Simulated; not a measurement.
Input and command of a plane-wave DFT calculation:

```yaml
crystal:
  lattice:
    - [1.9090004054, 5.7270012161, -4.8875562197]
    - [-5.7270012161, 1.9090004054, 4.8875562197]
    - [5.7270012161, -1.9090004054, 4.8875562197]
  atoms:
    - { symbol: Ti, position: [0.9922464662, -0.0063702799, -0.007770095] }
    - { symbol: Ti, position: [0.1972418972, 0.8105063087, 0.3974297637] }
    - { symbol: Ti, position: [0.6092895505, 0.4014381857, 0.2089752167] }
    - { symbol: Ti, position: [0.4070216333, 0.589007881, 0.8154034468] }
    - { symbol: Ti, position: [0.8012571798, 0.1994421693, 0.6017630224] }
    - { symbol: Ti, position: [0.2922384779, 0.4343194282, 0.3315052949] }
    - { symbol: Ti, position: [0.5014351919, 0.2481107363, 0.7481415854] }
    - { symbol: Ti, position: [0.9006794115, 0.8492608272, 0.5484291755] }
    - { symbol: Ti, position: [0.6987808072, 0.0478892899, 0.148745246] }
    - { symbol: Ti, position: [0.099721813, 0.6495853855, 0.9491049263] }
    - { symbol: F, position: [0.3025335847, 0.6630988369, 0.5695969906] }
    - { symbol: O, position: [0.5028104732, 0.4571488362, 0.9618620576] }
    - { symbol: O, position: [0.9004451607, 0.0557369179, 0.7547870375] }
    - { symbol: O, position: [0.6985452839, 0.2523971051, 0.355070675] }
    - { symbol: O, position: [0.0964738356, 0.8541858685, 0.1422637258] }
    - { symbol: O, position: [0.9973534613, 0.1996710165, 0.2038578861] }
    - { symbol: O, position: [0.2006882533, 0.0126452366, 0.608505158] }
    - { symbol: O, position: [0.5980238004, 0.6037785529, 0.4088987759] }
    - { symbol: O, position: [0.4018512487, 0.8040736954, 0.0079163626] }
    - { symbol: O, position: [0.8039439544, 0.4114243701, 0.8080414676] }
    - { symbol: O, position: [0.2979590283, 0.2442119668, 0.1434787789] }
    - { symbol: O, position: [0.5118235624, 0.0556624554, 0.5549761245] }
    - { symbol: O, position: [0.8928055642, 0.6403800377, 0.3471492153] }
    - { symbol: O, position: [0.6956201485, 0.8414699031, 0.9391764539] }
    - { symbol: O, position: [0.1019119334, 0.4444535896, 0.7438079954] }
    - { symbol: O, position: [0.3981618737, 0.4003593648, 0.5967562849] }
    - { symbol: O, position: [0.6018936317, 0.1962130692, 0.9956042811] }
    - { symbol: O, position: [0.0007464148, 0.79344856, 0.7893022899] }
    - { symbol: O, position: [0.7975841262, 0.9928153403, 0.3929898609] }
    - { symbol: O, position: [0.2008175429, 0.5898520233, 0.1966668019] }
  host:
    lattice:
      - [-1.9090004054, 1.9090004054, 4.8875562197]
      - [1.9090004054, -1.9090004054, 4.8875562197]
      - [1.9090004054, 1.9090004054, -4.8875562197]
    atoms:
      - { symbol: Ti, position: [0.0, 0.0, 0.0] }
      - { symbol: Ti, position: [0.75, 0.25, 0.5] }
      - { symbol: O, position: [0.9552981781, 0.4552981781, 0.5] }
      - { symbol: O, position: [0.2052981781, 0.2052981781, 0.0] }
      - { symbol: O, position: [0.5447018219, 0.0447018219, 0.5] }
      - { symbol: O, position: [0.7947018219, 0.7947018219, 0.0] }
total_charge: -1
basis:
  ecutwfc: 420
  xc_grid: 2
kpoints:
  mp_grid: { grid: [2, 2, 2], shift: [0.5, 0.5, 0.5] }
hamiltonian:
  xc: pbe
  hubbard: { sites: [{ species: Ti, l: d, u_eff: 4.0 }] }
scf:
  occupations: { method: gaussian, width: 0.01 }
output:
  forces: true
  stress: false
  eigenvalues: true
  charged_corrections:
    defect_position: [0.3, 0.65529818, 0.55529818]
    epsilon: [[42.7313, 0.0, 0.0], [0.0, 42.7313, 0.0], [0.0, 0.0, 23.026]]
  write_density: true
  write_potential: true
  elf: true
  volumetric_format: npy
relax:
  adjacent_minimum: "off"
  f_tol: 0.025
  max_steps: 45
```

```bash
dft run input.yaml --threads 4 --pin off --max-ram 10240MiB --backend cpu --events-out ev --progress --plain --runs-dir out
```

Processor: Intel(R) Xeon(R) Platinum 8259CL CPU @ 2.50GHz (Skylake/Cascade Lake), 4 threads, on a host shared with other jobs.

Problem. How long does it run, and how much memory does it take?

Solution. About 2.2 min on 4 threads of Intel(R) Xeon(R) Platinum 8259CL CPU @ 2.50GHz (Skylake/Cascade Lake), on a shared host, peak memory 1.4 GiB. It solves 151 bands at 4 k points (the mesh reduced by symmetry) with about 6909 plane waves, in 83 SCF iterations over 6 ionic steps.
